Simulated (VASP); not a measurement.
MnPd: single point with LDA

MnPd:

```
Mn Pd
1.0
     2.86098    0.00000    0.00000
     0.00000    2.86098    0.00000
     0.00000    0.00000    3.37760
Mn Pd
1 1
Direct
  0.00000 0.00000 0.00000
  0.50000 0.50000 0.50000
```

The cell isn't the ideal one: relaxed again under DFT LDA, scalar-relativistic, plane waves, PAW.

```yaml
Program: VASP 6.6.1
Task: single point
Functional: LDA
Potentials_or_basis: VASP PAW LDA potentials, release 64 (Mn_pv, Pd)
Cutoff: 520 eV
k_mesh: 14 × 14 × 12
Occupations: gaussian, width 0.1 eV
Spin: collinear spin, typed start
Starting_moments: "[4.34, 0.4] μB"
Dipole_correction: no
Further_INCAR_settings: ALGO = Normal; EDIFF = 1e-07; NBANDS = 22
```

```
Pressure                                              : -0.3 GPa
Band gap on the k mesh                                : none (metal or under the smearing width)
Net moment                                            : 4.22 μB per cell
Site moments                                          : Mn +3.67; Pd +0.39 μB
Valence electrons inside the program's atomic spheres : Mn 11.59; Pd 9.65
```

Stress tensor (GPa, compression positive):
```
-0.39  0.00  0.00
 0.00 -0.39  0.00
 0.00  0.00 -0.13
```

Levels at points of the mesh, in eV from the Fermi level:
Spin up:
```csv
k point,band 10,band 11,band 12,band 13,band 14,band 15,band 16,band 17,band 18,band 19
"(0.00, 0.00, 0.00)",-2.15,-1.22,-0.58,-0.31,-0.31,4.86,10.07,10.07,12.62,16.94
"(0.50, 0.00, 0.00)",-2.64,-2.35,-2.02,-1.54,0.35,0.63,12.66,12.85,13.61,14.84
"(0.50, 0.50, 0.00)",-0.85,-0.79,-0.04,-0.04,0.89,0.89,7.58,8.28,13.37,13.42
"(0.00, 0.00, 0.50)",-1.94,-1.87,-1.87,-1.58,-1.30,-1.20,15.41,15.79,15.79,16.25
"(0.50, 0.00, 0.50)",-1.15,-0.92,-0.38,-0.28,-0.26,-0.14,5.98,6.50,15.80,15.85
"(0.50, 0.50, 0.50)",-1.89,-1.31,-1.08,-0.78,7.41,7.41,7.95,7.95,8.06,8.22
```
Spin down:
```csv
k point,band 5,band 6,band 7,band 8,band 9,band 10,band 11,band 12,band 13,band 14
"(0.00, 0.00, 0.00)",-5.14,-5.06,-2.67,-2.67,-1.90,0.39,1.27,2.26,2.33,2.33
"(0.50, 0.00, 0.00)",-4.01,-3.69,-3.22,-2.79,-2.07,-0.22,0.02,0.94,1.05,1.59
"(0.50, 0.50, 0.00)",-4.59,-4.29,-4.29,-0.73,0.72,1.46,1.46,2.08,2.43,2.43
"(0.00, 0.00, 0.50)",-4.52,-4.23,-2.59,-2.59,-1.68,-1.24,-0.55,1.09,1.09,1.77
"(0.50, 0.00, 0.50)",-4.91,-3.27,-3.03,-1.92,0.13,0.23,0.31,0.76,2.22,2.34
"(0.50, 0.50, 0.50)",-4.35,-4.35,-1.58,-1.43,-0.90,-0.90,-0.72,2.03,2.67,8.65
```

Run time: 2.4 min on 1 thread of Intel(R) Xeon(R) Platinum 8488C (Sapphire Rapids), on a shared host, peak memory 0.33 GiB.
